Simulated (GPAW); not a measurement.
The system is Ti2Co.

```
Co Ti
1.0
     0.00000    3.36500    3.36500
     3.36500    0.00000    3.36500
     3.36500    3.36500    0.00000
Co Ti
2 4
Direct
  0.75000 0.75000 0.75000
  0.50000 0.50000 0.50000
  0.12500 0.62500 0.12500
  0.12500 0.12500 0.62500
  0.62500 0.12500 0.12500
  0.12500 0.12500 0.12500
```

```yaml
Program: GPAW 26.7.0
Task: relaxation of cell and atoms
Functional: PBEsol
Potentials_or_basis: PAW data sets generated in the run's folder for this functional
Cutoff: 600 eV
Basis: pw
k_mesh: 5 × 5 × 5
Occupations: fermi-dirac, width 0.05 eV
Spin: collinear spin, ferromagnetic start
Starting_moments: "[2.0, 2.0, 1.0, 1.0, 1.0, 1.0] μB"
```

At the start: pressure 16.3 GPa; volume 12.70 Å³/atom.

Q: Where does the relaxation end?

A: Over 4 steps the energy falls by 75.3 meV/atom and the volume is 14.11 Å³/atom (+11.1 %); space group Fd-3m (No. 227, to 0.05 Å); moment 1.86 μB per cell.

Step by step:
```csv
step,energy change (eV),largest force (eV/Å),pressure (GPa),volume (Å³)
1,0.0000,0.0000,16.32,76.21
2,-0.0730,0.0000,14.62,76.91
3,-0.4428,0.0000,1.30,83.88
4,-0.4521,0.0000,0.15,84.66
```

Final structure:
```
Co Ti
1.0
     0.00000    3.48517    3.48517
     3.48517    0.00000    3.48517
     3.48517    3.48517    0.00000
Co Ti
2 4
Direct
  0.75000 0.75000 0.75000
  0.50000 0.50000 0.50000
  0.12500 0.62500 0.12500
  0.12500 0.12500 0.62500
  0.62500 0.12500 0.12500
  0.12500 0.12500 0.12500
```

Caveat: each step starts from the last one's moments, so a moment once lost doesn't come back; the real-space grid changes only in steps as the cell moves.

Time and hardware: the PBEsol cell relaxation behind this (6 atoms in its input) took 12 min on one thread of Intel Xeon Platinum 8259CL (Skylake/Cascade Lake). The host was shared with other jobs, which can slow a run.
